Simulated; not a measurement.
Bands of RbCl

```
Rb Cl
1.0
     3.93597    0.00000    0.00000
     0.00000    3.93597    0.00000
     0.00000    0.00000    3.93597
Rb Cl
1 1
Direct
  0.00000 0.00000 0.00000
  0.50000 0.50000 0.50000
```

Atom numbers follow the list: Rb1, Cl2.

The cell is the one relaxed in the Materials Project (mp-23299), not relaxed further here; entries there can be hypothetical.

Level of theory: DFT, r2SCAN, all-electron LAPW, scalar-relativistic.

Settings: a Γ-centred 6×6×6 k mesh, Fermi–Dirac smearing of 0.03 eV, basis error target 1 meV/atom, no spin polarisation.

Points in fractions of the reciprocal vectors of this cell: Γ (0, 0, 0), X (0, 0.5, 0), M (0.5, 0.5, 0), R (0.5, 0.5, 0.5). The path joins them by straight lines in the order Γ–X–M–Γ–R–X–R–M; legs that retrace an earlier one aren't tabulated. Energies are in eV from the top of the valence band.

Question: Is there a gap, and where are the band edges?

Answer: 5.75 eV, indirect from M (0.5, 0.5, 0) to Γ.

Question: List the levels between -8 and 6 eV at the symmetry points.

Answer: 
Γ: -0.09 (×3), 5.75
X: -1.50, -0.20 (×2)
M: -0.85 (×2), 0.00
R: -1.22 (×3)

The run behind this (2 atoms in its input) took 12 s of wall time on one thread of Arm Neoverse V2. The command was `dft run input.yaml --threads 1 --pin off --max-ram 2048MiB --backend cpu --events-out ev --progress --plain --runs-dir out`. The host was shared, so the time is rough. The program was a development build.
